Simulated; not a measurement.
## Polymorphs of KSb

Computed with an electronic-structure code, DFT PBE, scalar-relativistic, plane waves, PAW. All cells share a 420 eV cutoff and Γ-centred k meshes spaced at most 0.3 Å⁻¹ (0.19 for metals, 2π included).

All energies are static (0 K, no zero-point motion). The comparison covers the computed candidates alone. The k mesh leaves about 4 meV/atom of noise in metals. Spin–orbit coupling is left out. No run is spin-polarised.

```csv
#,started from,space group,atoms,V (Å³/atom),ΔE (meV/atom),gap on mesh (eV)
1,database cell,P2_1/c (No. 14),16,39.7,0,0.69
2,CrB type,Cmcm (No. 63),4,40.3,28,0.00
3,MnP type,Pnma (No. 62),8,40.2,92,0.07
```

The lowest structure: Space group P2_1/c (No. 14), monoclinic, a = 7.293 Å, b = 7.082 Å, c = 13.586 Å, β = 115.2°. Around K on Wyckoff site e (4 atoms of the primitive cell) lie 6 Sb at 3.58–3.76 Å and 2 K at 3.92–4.09 Å (next Sb at 4.26 Å); K on Wyckoff site e (4 atoms of the primitive cell) has 6 Sb at 3.61–3.92 Å and 3 K at 3.92–4.09 Å (next Sb at 4.38 Å); around Sb on Wyckoff site e (4 atoms of the primitive cell) lie 2 Sb at 2.88–2.91 Å; Sb on Wyckoff site e (4 atoms of the primitive cell) is coordinated by 2 Sb at 2.88–2.91 Å. Its energy against the elements is -0.445 eV/atom. Formation energies are uncorrected and refer to the lowest elemental structures computed at the same level.

```xyz
16
Lattice="7.2935 0.0000 0.0000 0.0000 7.0821 0.0000 -5.7838 0.0000 12.2937" Properties=species:S:1:pos:R:3 pbc="T T T"
K    -0.3035    2.8282    4.0584
K     4.7051    6.3692    2.0884
K     1.8132    4.2539    8.2353
K    -3.1954    0.7129   10.2053
K     1.5669    4.7236    0.4186
K     2.8347    1.1826    5.7283
K    -0.0572    2.3585   11.8751
K    -1.3250    5.8995    6.5655
Sb    0.6922    6.3771    3.5235
Sb    3.7094    2.8361    2.6233
Sb    0.8175    0.7050    8.7702
Sb   -2.1997    4.2460    9.6704
Sb    1.6281    1.1817    1.5186
Sb    2.7735    4.7227    4.6282
Sb   -0.1184    5.9004   10.7751
Sb   -1.2638    2.3594    7.6655
```

The second: Space group Cmcm (No. 63), orthorhombic, a = 5.585 Å, b = 12.521 Å, c = 4.613 Å. K is coordinated by 7 Sb at 3.70–3.79 Å, 2 K at 4.06 Å and 6 K at 4.61–4.65 Å; Sb has 2 Sb at 2.92 Å.

Cost: 7 of the runs behind this took 4.4 s to 6.4 min of wall time each (median 67 s), on 1 to 4 threads of various Arm Neoverse and Intel Xeon processors (where recorded). Launch command of the longest: `dft run input.yaml --threads 1 --pin off --max-ram 2560MiB --backend cpu --events-out ev --progress --plain --runs-dir out`. Some hosts were shared, so the times are rough. The program was a development build.
